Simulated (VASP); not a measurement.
# HfS2 (P-3m1) in VASP: further runs

One crystal, HfS2, is run at these levels: HSEsol, r2SCAN-EpsX+rVV10; tasks: band structure, single point.

Program: VASP 6.6.1. These are calculated values, not measurements. Logs are shortened: lines on timing, memory, paths and dates and some standing lists are left out, and cuts for length are marked.

## Step 1: Starting point

It takes space group P-3m1 (No. 164, trigonal). Conventional cell: a = 3.640 Å, b = 3.640 Å, c = 6.056 Å, α = 90.00°, β = 90.00°, γ = 120.00°. Around Hf (site symmetry -3m) lie 6 S at 2.54 Å. Around S (site symmetry 3m) lie 3 Hf at 2.54 Å.

The cell is a database's computed one.

## Step 2: Band structure, HSEsol

File POSCAR:

```
HfS2
1.0
    3.6396641800      0.0000000000      0.0000000000
   -1.8198320900      3.1520416411      0.0000000000
    0.0000000000      0.0000000000      6.0555624700
Hf S
1 2
Direct
    0.0000000000      0.0000000000      0.0000000000
    0.3333333333      0.6666666667      0.2360479500
    0.6666666667      0.3333333333      0.7639520500
```

File INCAR.step1:

```
SYSTEM = HfS2
PREC     = Accurate       ! precision mode
ENCUT    = 520            ! plane-wave cutoff, eV
EDIFF    = 1E-5           ! SCF threshold, eV
ISMEAR   = -1             ! smearing method
SIGMA    = 0.05           ! smearing width, eV
LREAL    = .FALSE.        ! projectors in reciprocal space
LASPH    = .TRUE.         ! aspherical terms in the spheres
NELM     = 60             ! most SCF steps
ALGO     = Normal         ! electronic algorithm
ISIF     = 2              ! what is computed and relaxed
LWAVE    = .TRUE.         ! write WAVECAR
LCHARG   = .FALSE.        ! write CHGCAR
LMAXMIX  = 4              ! l up to which the mixer works
NBANDS   = 18             ! bands
GGA      = PE             ! functional
```

File INCAR.step2:

```
SYSTEM = HfS2
PREC     = Accurate       ! precision mode
ENCUT    = 520            ! plane-wave cutoff, eV
EDIFF    = 1E-6           ! SCF threshold, eV
ISMEAR   = -1             ! smearing method
SIGMA    = 0.05           ! smearing width, eV
LREAL    = .FALSE.        ! projectors in reciprocal space
LASPH    = .TRUE.         ! aspherical terms in the spheres
NELM     = 60             ! most SCF steps
ALGO     = Normal         ! electronic algorithm
ISIF     = 2              ! what is computed and relaxed
LWAVE    = .FALSE.        ! write WAVECAR
LCHARG   = .FALSE.        ! write CHGCAR
LMAXMIX  = 4              ! l up to which the mixer works
GGA      = PS             ! functional
LHFCALC  = .TRUE.         ! exact exchange
HFSCREEN = 0.2            ! screening, 1/A
PRECFOCK = Fast         
NBANDS   = 18             ! bands
ISTART   = 1
```

File KPOINTS:

```
Automatic mesh
0
G
  4 4 3
  0 0 0
```

File KPOINTS_OPT:

```
path GMKGALHA,LM,KH
10
line-mode
reciprocal
 0.0000000000  0.0000000000  0.0000000000  G
 0.5000000000  0.0000000000  0.0000000000  M

 0.5000000000  0.0000000000  0.0000000000  M
 0.3333333333  0.3333333333  0.0000000000  K

 0.3333333333  0.3333333333  0.0000000000  K
 0.0000000000  0.0000000000  0.0000000000  G

 0.0000000000  0.0000000000  0.0000000000  G
 0.0000000000  0.0000000000  0.5000000000  A

 0.0000000000  0.0000000000  0.5000000000  A
 0.5000000000  0.0000000000  0.5000000000  L

 0.5000000000  0.0000000000  0.5000000000  L
 0.3333333333  0.3333333333  0.5000000000  H

 0.3333333333  0.3333333333  0.5000000000  H
 0.0000000000  0.0000000000  0.5000000000  A

 0.5000000000  0.0000000000  0.5000000000  L
 0.5000000000  0.0000000000  0.0000000000  M

 0.3333333333  0.3333333333  0.0000000000  K
 0.3333333333  0.3333333333  0.5000000000  H
```

Potentials or basis: VASP PAW PBE potentials, release 64 (Hf_pv, S).

Started as:

```console
$ cat potpaw_PBE.64/Hf_pv/POTCAR potpaw_PBE.64/S/POTCAR > POTCAR
$ cp INCAR.step1 INCAR
$ mpirun -np 1 vasp_std > vasp.out
$ cp INCAR.step2 INCAR
$ mpirun -np 1 vasp_std > vasp.out
```

OUTCAR:

```text
SYSTEM = HfS2
   PREC = Accurate
   ENCUT = 520
   EDIFF = 1E-6
   ISMEAR = -1
   LREAL = .FALSE.
   LASPH = .TRUE.
   NELM = 60
   ISIF = 2
   GGA = PS
   LHFCALC = .TRUE.
   HFSCREEN = 0.2
   PRECFOCK = Fast
   ISTART = 1

 ion  position               nearest neighbor table
   1  0.000  0.000  0.000-   2 2.54   3 2.54   2 2.54   3 2.54   3 2.54   2 2.54
   2  0.333  0.667  0.236-   1 2.54   1 2.54   1 2.54
   3  0.667  0.333  0.764-   1 2.54   1 2.54   1 2.54

  LATTYP: Found a hexagonal cell.
 ALAT       =     3.6396641800
 C/A-ratio  =     1.6637695596

  Lattice vectors:

 A1 = (   3.6396641800,   0.0000000000,   0.0000000000)
 A2 = (  -1.8198320900,   3.1520416411,   0.0000000000)
 A3 = (   0.0000000000,   0.0000000000,   6.0555624700)

Analysis of symmetry for initial positions (statically):
=====================================================================
 Subroutine PRICEL returns:
 Original cell was already a primitive cell.

 Routine SETGRP: Setting up the symmetry group for a
 hexagonal supercell.

 Subroutine GETGRP returns: Found 12 space group operations
 (whereof 12 operations were pure point group operations)
 out of a pool of 24 trial point group operations.

The static configuration has the point symmetry D_3d.

Analysis of symmetry for dynamics (positions and initial velocities):
=====================================================================
 Subroutine PRICEL returns:
 Original cell was already a primitive cell.

 Routine SETGRP: Setting up the symmetry group for a
 hexagonal supercell.

 Subroutine GETGRP returns: Found 12 space group operations
 (whereof 12 operations were pure point group operations)
 out of a pool of 24 trial point group operations.

The dynamic configuration has the point symmetry D_3d.

 Subroutine INISYM returns: Found 12 space group operations
 (whereof 12 operations are pure point group operations),
 and found     1 'primitive' translations

----------------------------------------------------------------------------------------

                                     Primitive cell

  volume of cell :      69.4717

  direct lattice vectors                    reciprocal lattice vectors
     3.639664180  0.000000000  0.000000000     0.274750623  0.158627346  0.000000000
    -1.819832090  3.152041641  0.000000000     0.000000000  0.317254692  0.000000000
     0.000000000  0.000000000  6.055562470     0.000000000  0.000000000  0.165137426

  length of vectors
     3.639664180  3.639664180  6.055562470     0.317254692  0.317254692  0.165137426

  position of ions in fractional coordinates (direct lattice)
     0.000000000  0.000000000  0.000000000
     0.333333333  0.666666667  0.236047950
     0.666666667  0.333333333  0.763952050

  ion indices of the primitive-cell ions
   primitive index   ion index
                 1           1
                 2           2
                 3           3

----------------------------------------------------------------------------------------

 KPOINTS: Automatic mesh

Automatic generation of k-mesh.
 Grid dimensions read from file:
 generate k-points for:    4    4    3

 Generating k-lattice:

  Cartesian coordinates                     Fractional coordinates (reciprocal lattice)
     0.068687656  0.039656836  0.000000000     0.250000000  0.000000000  0.000000000
     0.000000000  0.079313673  0.000000000     0.000000000  0.250000000  0.000000000
     0.000000000  0.000000000  0.055045809     0.000000000  0.000000000  0.333333333

  Length of vectors
     0.079313673  0.079313673  0.055045809

  Shift w.r.t. Gamma in fractional coordinates (k-lattice)
     0.000000000  0.000000000  0.000000000

 Subroutine IBZKPT returns following result:
 ===========================================

 Found      9 irreducible k-points:

 Following reciprocal coordinates:
            Coordinates               Weight
  0.000000  0.000000  0.000000      1.000000
  0.250000 -0.000000  0.000000      6.000000
  0.500000 -0.000000  0.000000      3.000000
  0.250000  0.250000  0.000000      6.000000
  0.000000  0.000000  0.333333      2.000000
  0.250000 -0.000000  0.333333      6.000000
  0.000000  0.250000  0.333333      6.000000
  0.500000 -0.000000  0.333333      6.000000
  0.250000  0.250000  0.333333     12.000000
   k-points           NKPTS =      9   k-points in BZ     NKDIM =     48   number of bands    NBANDS=     18
   number of dos      NEDOS =    301   number of ions     NIONS =      3
   total plane-waves  NPLWV =  37632
   dimension x,y,z NGX =    28 NGY =   28 NGZ =   48
   dimension x,y,z NGXF=    56 NGYF=   56 NGZF=   96
   ions per type =               1   2
   NGX,Y,Z   is equivalent  to a cutoff of  12.79, 12.79, 13.18 a.u.
   NGXF,Y,Z  is equivalent  to a cutoff of  25.58, 25.58, 26.36 a.u.
 SYSTEM =  HfS2
   PREC   = accura    normal or accurate (medium, high low for compatibility)
   ISTART =      1    job   : 0-new  1-cont  2-samecut
   ICHARG =      0    charge: 1-file 2-atom 10-const
   ISPIN  =      1    spin polarized calculation?
   LNONCOLLINEAR =      F non collinear calculations
   LSORBIT =      F    spin-orbit coupling
   LASPH  =      T    aspherical Exc in radial PAW
   ENCUT  =  520.0 eV  38.22 Ry    6.18 a.u.   6.77  6.77 11.26*2*pi/ulx,y,z
   NELM   =     60;   NELMIN=  2; NELMDL=  0     # of ELM steps
   EDIFF  = 0.1E-05   stopping-criterion for ELM
   LREAL  =      F    real-space projection
   EDIFFG = 0.1E-04   stopping-criterion for IOM
   NSW    =      0    number of steps for IOM
   IBRION =     -1    ionic relax: 0-MD 1-quasi-New 2-CG
   NFREE  =      0    steps in history (QN), initial steepest desc. (CG)
   ISIF   =      2    stress and relaxation
   ISYM   =      3    0-nonsym 1-usesym 2-fastsym
   POTIM  = 0.5000    time-step for ionic-motion
   TEBEG  =    0.0;   TEEND  =   0.0 temperature during run
   PSTRESS=    0.0 pullay stress
   NELECT =      22.0000    total number of electrons
   NUPDOWN=      -1.0000    fix difference up-down
   EMIN   =  10.00;   EMAX   =-10.00  energy-range for DOS
   EFERMI =   0.00;   METHOD = LEGACY
   ISMEAR =    -1;   SIGMA  =   0.05  broadening in eV -4-tet -1-fermi 0-gaus
   EFERMI_NEDOS =   21; number of points for ismear=-14 and -15
   IALGO  =     38    algorithm
   IMIX   =      1    mixing-type and parameters
     AMIX     =   0.40;   BMIX     =  1.00
     AMIX_MAG =   1.60;   BMIX_MAG =  1.00
  volume/ion in A,a.u.               =      23.16       156.27
  Fermi-wavevector in a.u.,A,eV,Ry     =   1.115869  2.108686 16.941474  1.245163
  Thomas-Fermi vector in A             =   2.252478
   LORBIT       =      0    0 simple, 1 ext, 2 COOP (PROOUT), +10 PAW based schemes
   GGA     = PS    functional components
   LHFCALC =     T    Hartree Fock is set to
   PRECFOCK=fast      Normal, Fast or Accurate (Low or Medium for compatibility)
   ENCUT4O =  -1.0   cutoff for four orbital integrals eV
   NKREDX  =     1    reduce k-point grid by
   NKREDY  =     1    reduce k-point grid by
   NKREDZ  =     1    reduce k-point grid by
   AEXX    =    0.2500 exact exchange contribution
   HFSCREEN=    0.2000 screening length (either q_TF or 0.3 A-1)
   HFSCREENC=   0.2000 screening length for correlation (either q_TF or 0.3 A-1)
   ENCUTFOCK=  -1.0 apply spherical cutoff to Coloumb kernel
   IVDW    =     0    specifies the selected vdW correction
   LEPSILON=     F    determine dielectric tensor
   LRPA    =     F    only Hartree local field effects (RPA)
 non-spin polarized calculation
  energy-cutoff  :      520.00
  volume of cell :       69.47
 maximum number of plane-waves:      1894
 NGX is ok and might be reduce to    28
  NGX = 16; NGY = 16; NGZ = 28

 number of electron      21.9999999 magnetization

 Free energy of the ion-electron system (eV)
  ---------------------------------------------------
  ext. energy  EPLUGINS =         0.00000000
  ---------------------------------------------------
  free energy    TOTEN  =       -27.72853663 eV

  energy without entropy =      -27.72853663  energy(sigma->0) =      -27.72853663

 E-fermi :   3.2009     XC(G=0):  -7.9455

 val. band max:        2.2138519138   @ k =   0.0000   0.0000   0.0000
 cond. band min:       4.2251137166   @ k =   0.5000  -0.0000   0.3333
 fundamental gap:      2.0112618028
 Fermi energy:         3.2009450884

 k-point     1 :       0.0000    0.0000    0.0000
  band No.  band energies     occupation
      1     -30.5214      2.00000
      2     -30.3794      2.00000
      3     -30.3794      2.00000
      4     -12.1160      2.00000
      5     -10.2724      2.00000
      6      -2.8083      2.00000
[... 10 lines left out ...]
     17       8.8627      0.00000
     18       9.0198      0.00000

 k-point     2 :       0.2500   -0.0000    0.0000
  band No.  band energies     occupation
      1     -30.5017      2.00000
      2     -30.4946      2.00000
      3     -30.4062      2.00000
      4     -11.4023      2.00000
      5     -10.3734      2.00000
      6      -2.0122      2.00000
[... 10 lines left out ...]
     17      10.7608      0.00000
     18      11.3894      0.00000

 k-point     3 :       0.5000   -0.0000    0.0000
  band No.  band energies     occupation
      1     -30.6107      2.00000
      2     -30.4784      2.00000
      3     -30.4328      2.00000
      4     -10.7367      2.00000
      5     -10.2532      2.00000
      6      -3.0574      2.00000
[... 10 lines left out ...]
     17       9.8579      0.00000
     18      11.4598      0.00000

 k-point     4 :       0.2500    0.2500    0.0000
  band No.  band energies     occupation
      1     -30.5667      2.00000
      2     -30.4815      2.00000
      3     -30.4751      2.00000
      4     -10.5643      2.00000
      5     -10.4416      2.00000
      6      -2.2188      2.00000
[... 60 lines left out ...]
      4     -11.3087      2.00000
      5     -10.4937      2.00000
      6      -2.0651      2.00000
[... 10 lines left out ...]
     17      10.4885      0.00000
     18      10.9957      0.00000

 k-point     8 :       0.5000   -0.0000    0.3333
  band No.  band energies     occupation
      1     -30.6106      2.00000
      2     -30.4784      2.00000
      3     -30.4328      2.00000
      4     -10.7864      2.00000
      5     -10.1859      2.00000
      6      -3.1345      2.00000
[... 10 lines left out ...]
     17      10.1052      0.00000
     18      10.7543      0.00000

 k-point     9 :       0.2500    0.2500    0.3333
  band No.  band energies     occupation
      1     -30.5666      2.00000
      2     -30.4815      2.00000
      3     -30.4750      2.00000
      4     -10.5404      2.00000
      5     -10.4637      2.00000
      6      -2.2723      2.00000
[... 10 lines left out ...]
     17      11.1941      0.00000
     18      11.6611      0.00000

------------------------ aborting loop because EDIFF is reached ----------------------------------------

  FORCE on cell =-STRESS in cart. coord.  units (eV):
  Direction    XX          YY          ZZ          XY          YZ          ZX
  --------------------------------------------------------------------------------------
  -------------------------------------------------------------------------------------
  Total       -1.0686549     -1.0686549     -0.7938242     -0.0000000     -0.0000000      0.0000000
  in kB      -24.6456528    -24.6456528    -18.3074219     -0.0000000     -0.0000000      0.0000000
  external PRESSURE =     -22.5329091 kB  Pullay stress =       0.0000000 kB

 VOLUME and BASIS-vectors are now :
 -----------------------------------------------------------------------------
  energy-cutoff  :      520.00
  volume of cell :       69.47
      direct lattice vectors                 reciprocal lattice vectors
     3.639664180  0.000000000  0.000000000     0.274750623  0.158627346  0.000000000
    -1.819832090  3.152041641  0.000000000     0.000000000  0.317254692  0.000000000
     0.000000000  0.000000000  6.055562470     0.000000000  0.000000000  0.165137426

 POSITION                                       TOTAL-FORCE (eV/Angst)
 -----------------------------------------------------------------------------------
      0.00000      0.00000      0.00000        -0.000000      0.000000      0.000000
     -0.00000      2.10136      1.42940         0.000000     -0.000000     -0.257243
      1.81983      1.05068      4.62616        -0.000000      0.000000      0.257243
 -----------------------------------------------------------------------------------
    total drift:                               -0.000000      0.000000     -0.000001

  FREE ENERGIE OF THE ION-ELECTRON SYSTEM (eV)
  ---------------------------------------------------
  free  energy   TOTEN  =       -27.7285366321 eV

  energy  without entropy=      -27.7285366313  energy(sigma->0) =      -27.72853663
```

Wall time 37 min (1 thread of Intel Xeon Platinum 8559C (Emerald Rapids), shared host); peak memory 0.29 GiB.

What came out:

| Quantity | Value |
| --- | --- |
| Free energy | -27.7285 eV |
| Pressure | -2.3 GPa |
| Largest force | 0.257 eV/Å |
| Band gap on the k mesh | 2.01 eV, indirect (least direct gap 2.91 eV) |
| Band gap along the path | 1.92 eV, indirect (least direct gap 2.80 eV) |

Forces on the atoms (eV/Å):
```
Hf   0.000  0.000  0.000
S    0.000  0.000 -0.257
S    0.000  0.000  0.257
```

Stress tensor (GPa, compression positive):
```
-2.46  0.00  0.00
 0.00 -2.46  0.00
 0.00  0.00 -1.83
```

Levels at the corners of the path, in eV from the valence-band top:
```tsv
point	band 9	band 10	band 11	band 12	band 13	band 14
Γ	-0.07	-0.04	-0.04	2.86	2.86	3.62
M	-2.63	-1.97	-1.41	2.06	5.08	5.09
M	-2.63	-1.97	-1.41	2.06	5.08	5.09
K	-2.28	-2.28	-1.87	3.49	4.73	4.73
K	-2.28	-2.28	-1.87	3.49	4.73	4.73
Γ	-0.07	-0.04	-0.04	2.86	2.86	3.62
Γ	-0.07	-0.04	-0.04	2.86	2.86	3.62
A	-1.76	-0.14	-0.14	2.83	2.83	3.89
A	-1.76	-0.14	-0.14	2.83	2.83	3.89
L	-2.53	-1.22	-1.03	1.92	5.08	5.14
L	-2.53	-1.22	-1.03	1.92	5.08	5.14
H	-2.30	-1.97	-1.97	3.69	4.42	4.42
H	-2.30	-1.97	-1.97	3.69	4.42	4.42
A	-1.76	-0.14	-0.14	2.83	2.83	3.89
L	-2.53	-1.22	-1.03	1.92	5.08	5.14
M	-2.63	-1.97	-1.41	2.06	5.08	5.09
K	-2.28	-2.28	-1.87	3.49	4.73	4.73
H	-2.30	-1.97	-1.97	3.69	4.42	4.42
```

Caveat: the k mesh is coarse (spacing up to 0.50 Å⁻¹), so the values aren't converged, least of all with exact exchange; the PAW data sets were made with another functional, which shifts forces and pressure a little; spin-orbit coupling is left out, which moves the levels of the heavy elements; the mesh misses the band edges, which the band path finds closer together.

## Step 3: Single point, r2SCAN-EpsX+rVV10

File POSCAR:

```
HfS2
3.6397
    0.999990158530      0.000000000000      0.000000000000
   -0.499995079265      0.866016880814      0.000000000000
    0.000000000000      0.000000000000      1.663753185702
Hf S
1 2
Direct
    0.0000000000      0.0000000000      0.0000000000
    0.3333333333      0.6666666667      0.2360479500
    0.6666666667      0.3333333333      0.7639520500
```

File INCAR.step1:

```
SYSTEM = HfS2
PREC = Accurate
ENCUT = 520
EDIFF = 1E-8
ISMEAR = 0
SIGMA = 0.05
LREAL = .False.
LASPH = .True.
NELM = 80
ALGO = Normal
ISIF = 2
LWAVE = .False.
LCHARG = .False.
GGA = PE
LEPSILON = .True.
```

File KPOINTS.step1:

```
Automatic mesh
0
G
  8 8 5
  0 0 0
```

File INCAR.step2:

```
SYSTEM = HfS2
PREC = Accurate
ENCUT = 520
EDIFF = 1E-5
ISMEAR = 0
SIGMA = 0.05
LREAL = .False.
LASPH = .True.
NELM = 80
ALGO = Normal
ISIF = 2
LWAVE = .True.
LCHARG = .False.
GGA = PE
```

File KPOINTS.step2:

```
Automatic mesh
0
Gamma
  2 2 2
  0 0 0
```

File INCAR.step3:

```
SYSTEM = HfS2
PREC = Accurate
ENCUT = 520
EDIFF = 1E-6
ISMEAR = 0
SIGMA = 0.05
LREAL = .False.
LASPH = .True.
NELM = 80
ALGO = Normal
ISIF = 2
LWAVE = .False.
LCHARG = .False.
METAGGA = R2SCAN
LHFCALC = .True.
AEXX = 0.1201
LMIXTAU = .True.
PRECFOCK = Normal
LUSE_VDW = .True.
IVDW_NL = 2
BPARAM = 11.95
CPARAM = 0.0093
ISTART = 1
```

File KPOINTS.step3:

```
Automatic mesh
0
Gamma
  2 2 2
  0 0 0
```

Potentials or basis: VASP PAW PBE potentials, release 64 (Hf_pv, S).

Started as:

```console
$ cat potpaw_PBE.64/Hf_pv/POTCAR potpaw_PBE.64/S/POTCAR > POTCAR
$ cp INCAR.step1 INCAR
$ cp KPOINTS.step1 KPOINTS
$ mpirun -np 1 vasp_std > vasp.out
$ cp INCAR.step2 INCAR
$ cp KPOINTS.step2 KPOINTS
$ mpirun -np 1 vasp_std > vasp.out
$ cp INCAR.step3 INCAR
$ cp KPOINTS.step3 KPOINTS
$ mpirun -np 1 vasp_std > vasp.out
```

It took 14 min on 1 thread of Intel Xeon Platinum 8259CL at 2.50GHz (Skylake/Cascade Lake), shared host; peak memory 0.41 GiB.

The run converged, but some of its settings lie outside the range that counts as converged, so its numbers aren't taken as properties of the crystal.

What came out:

| Quantity | Value |
| --- | --- |
| Free energy | -63.1783 eV |
| Pressure | 1.8 GPa |
| Largest force | 0.563 eV/Å |
| Band gap on the k mesh | 2.11 eV, indirect (least direct gap 3.00 eV) |

Caveat: the k mesh is coarse (spacing up to 1.00 Å⁻¹), so the values aren't converged, least of all with exact exchange; the PAW data sets were made with another functional, which shifts forces and pressure a little; spin-orbit coupling is left out, which moves the levels of the heavy elements.

## Step 4: The reference run

An earlier run on the cell as given: functional PBEsol; potentials or basis VASP PAW PBE potentials, release 64 (Hf_pv, S); cutoff 520 eV; k mesh 8 × 8 × 5; occupations fermi-dirac, width 0.05 eV; no spin polarisation.

* Pressure: -1.9 GPa
* Largest force: 0.067 eV/Å
* Band gap on the k mesh: 1.13 eV, indirect (least direct gap 1.85 eV)
